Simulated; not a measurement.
## Electric field gradients in ZrPbO3

Level of theory: DFT PBE, scalar-relativistic, plane waves, PAW. Cutoff 420 eV, 6×6×6 k-points (Γ-centred), fixed occupations. No spin polarisation.

The cell, relaxed at this level:
```
CELL_PARAMETERS angstrom
4.18641 0.00000 0.00000
0.00000 4.18641 0.00000
0.00000 0.00000 4.18641
ATOMIC_POSITIONS crystal
Zr 0.00000 0.00000 0.00000
Pb 0.50000 0.50000 0.50000
O 0.50000 0.00000 0.00000
O 0.00000 0.00000 0.50000
O 0.00000 0.50000 0.00000
```

Spin–orbit coupling is left out, which matters for gradients at heavy nuclei.

Problem. Give V_zz (10²¹ V/m²) and the asymmetry η at each distinct site.

Solution.
```json
{"atom": "Zr (atom 1)", "V_zz": "0.000", "η": "zero by symmetry"}
{"atom": "Pb (atom 2)", "V_zz": "0.000", "η": "zero by symmetry"}
{"atom": "O (atom 3)", "V_zz": "-2.88", "η": "0.00"}
```

Whether ZrPbO3 exists in this form wasn't checked. Symmetry holds off the tilts and polar distortions that many cubic perovskites undergo.

Cost: 1 run of about 0.025 core-minutes, on AMD EPYC 9R45 (Zen 5) (shared hosts).